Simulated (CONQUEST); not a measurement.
**SnS under changes of volume**

One of the cells (24.192 Å³/atom); the others are scaled copies at fixed shape and fractional positions:

```
Sn S
1.0
     3.98700    0.00000    0.00000
     0.00000    4.33400    0.00000
     0.00000    0.00000   11.20000
Sn S
4 4
Direct
  0.75000 0.88020 0.88060
  0.25000 0.38020 0.61940
  0.75000 0.61980 0.38060
  0.25000 0.11980 0.11940
  0.75000 0.52070 0.14920
  0.25000 0.02070 0.35080
  0.75000 0.97930 0.64920
  0.25000 0.47930 0.85080
```

```yaml
Program: CONQUEST 1.3
Functional: LDA
Potentials_or_basis: PseudoDojo NC LDA, DZP, grid of 40 × 48 × 108 points
k_mesh: 7 × 6 × 3
Occupations: fermi-dirac, width 0.05 eV
Spin: no spin polarisation
```

```tsv
volume (Å³/atom)	energy over the lowest point (meV/atom)	pressure (GPa)	gap on the mesh (eV)	largest force (eV/Å)
22.740	?	?	?	?
23.224	1.77	1.3	0.80	0.420
23.708	0.00	-0.1	0.87	0.281
24.192	2.11	-1.3	0.94	0.169
24.675	8.05	-2.5	0.98	0.073
25.159	17.09	-3.4	1.02	0.143
25.643	28.83	-4.3	1.05	0.259
```

Question: What does the run at 22.740 Å³/atom give?

Answer: Energy over the lowest point 7.92 meV/atom; pressure 2.8 GPa; gap on the mesh 0.72 eV; largest force 0.575 eV/Å.

Worked out: A Birch-Murnaghan fit of order 3 (a polynomial in V^(-2/3)) to the other rows has its minimum at 23.67 Å³/atom with B0 = V·E''(V) = 67 GPa and B' = 5.4 at fixed shape and positions, which overstates the stiffness. It gives 8.34 meV/atom at 22.740 Å³/atom, against the run's 7.92, and -dE/dV = 3.0 GPa, against 2.8. A parabola through the other rows of the gap, of slope 4.4 eV per unit of ln V there, extrapolates to 0.71 eV, against the run's 0.72.

Energies are extrapolated to zero smearing.

Caveats: spin-orbit coupling is left out, which moves the levels of the heavy elements; an odd mesh through Γ misses points on the zone boundary, where band edges often lie; the basis of atomic orbitals isn't converged, which shifts pressures, moduli and gaps.

Cost: 7 timed runs behind this (LDA equation of state) took 1.8 to 2.1 min of wall time each (median 1.9 min), on one thread of Intel Xeon Platinum 8259CL (Skylake/Cascade Lake). Launch command: `Conquest`. The hosts were shared with other jobs, which can slow a run.
